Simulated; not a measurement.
Relaxing CaSnO3

These are results of DFT PBE, scalar-relativistic, plane waves, PAW, not measurements.

The start is a database structure of CaSnO3, space group Pm-3m (No. 221).

The final relaxation ran on this input, with the default PAW datasets:

```yaml
crystal:
  lattice:
    - [4.066424, 0.0, 0.0]
    - [0.0, 4.066424, 0.0]
    - [0.0, 0.0, 4.066424]
  atoms:
    - { symbol: Ca, position: [0.0, 0.0, 0.0] }
    - { symbol: Sn, position: [0.5, 0.5, 0.5] }
    - { symbol: O, position: [0.0, 0.5, 0.5] }
    - { symbol: O, position: [0.5, 0.5, 0.0] }
    - { symbol: O, position: [0.5, 0.0, 0.5] }
basis:
  ecutwfc: 420
kpoints:
  mp_grid: { grid: [8, 8, 8] }
hamiltonian:
  xc: pbe
scf:
  occupations: { method: gaussian, width: 0.02 }
output:
  forces: true
  stress: true
  eigenvalues: true
  write_density: true
  write_potential: true
  elf: true
  volumetric_format: npy
relax:
  adjacent_minimum: "off"
  f_tol: 0.01
  max_steps: 80
  cell: { stress_tol: 0.05 }
```

Launched as:

```bash
dft run input.yaml --threads 1 --pin off --max-ram 2560MiB --backend cpu --events-out ev --progress --plain --runs-dir out
```

It took 10 s on 1 thread of Oxide Virtual Turin-like Processor (Zen 5), with other jobs on the host, peak memory 0.43 GiB.

The program printed at the end:

```
SCF converged after 6 iterations
Free energy (F): -9546.182267 eV
Harris-Foulkes:  -9546.182267 eV  (|F-HF|=3.64e-12)
Internal energy: -9546.182267 eV  (E = F + TS)
E sigma→0 (E₀):  -9546.182267 eV
Fermi energy:    9.253040 eV
--- Per-component energies (eV) ---
  E_band       = -187.270638
  E_kinetic    = 993.075597
  E_local      = -2509.359908  (includes V_loc(G=0)·N_el)
  E_nonlocal   = 178.307655
  E_hartree    = 1122.708656
  E_xc         = -739.149003
  E_vxc        = -548.229992  (∫ρ·V_xc dr)
  E_paw        = -5481.639425  (= ΣΔE_a)
  E_vpaw       = -546.488487  (= ΣTr[D̂ρ^β])
  E_aug_tail   = 0.007321  (compensation charges beyond the density's cutoff)
  E_ewald      = -3110.133161
  E_smearing   =  0.000000  (= −TS)
  E_closure    =  0.000000  (closes the sum)
  Σ components = -9546.182267   (vs F -9546.182267, Δ=0.00e0)
--- Forces (eV/Å), atoms counted from 1 ---
  atom   1  Ca     0.00000000     0.00000000     0.00000000
  atom   2  Sn     0.00000000     0.00000000     0.00000000
  atom   3  O      0.00000000     0.00000000     0.00000000
  atom   4  O      0.00000000     0.00000000     0.00000000
  atom   5  O      0.00000000     0.00000000     0.00000000
  max |Σ_I F_I| component: 5.26e-30 eV/Å
--- Stress (GPa, compression-positive) ---
        0.023981       0.000000       0.000000
        0.000000       0.023981       0.000000
        0.000000       0.000000       0.023981
  P = ⅓ Tr σ = 0.0240 GPa (0.240 kbar)
--- Relaxed structure (2 steps of the walk, 2 accepted, 1 SCFs on fresh bases) ---
  F+E_penalty+E_count = -9546.18226746 eV   max|allowed force component| = 3.826e-30 eV/Å   (the final SCF, on the basis selected at the relaxed cell)
  cell:  # Å, volume = 67.0242 Å³
    - [4.062037, 0.000000, 0.0]
    - [0.000000, 4.062037, 0.0]
    - [0.0, 0.0, 4.062037]
  atoms:
    - { symbol: Ca, position: [0.000000, 0.000000, 0.000000] }
    - { symbol: Sn, position: [0.5, 0.5, 0.5] }
    - { symbol: O, position: [0.000000, 0.5, 0.5] }
    - { symbol: O, position: [0.5, 0.5, 0.000000] }
    - { symbol: O, position: [0.5, 0.000000, 0.5] }
```

Absolute energies hang on the potentials; compare differences alone.

The result has space group Pm-3m (No. 221). Ca is coordinated by 12 O at 2.87 Å; around Sn lie 6 O at 2.03 Å; O has 2 Sn at 2.03 Å.

Against the elements it lies at -2.041 eV/atom. The zero of energy is the elements' standard structures at the same level (O₂ as a molecule); no fitted shifts are applied.

Symmetry constrained the relaxation, so the result can be a saddle point.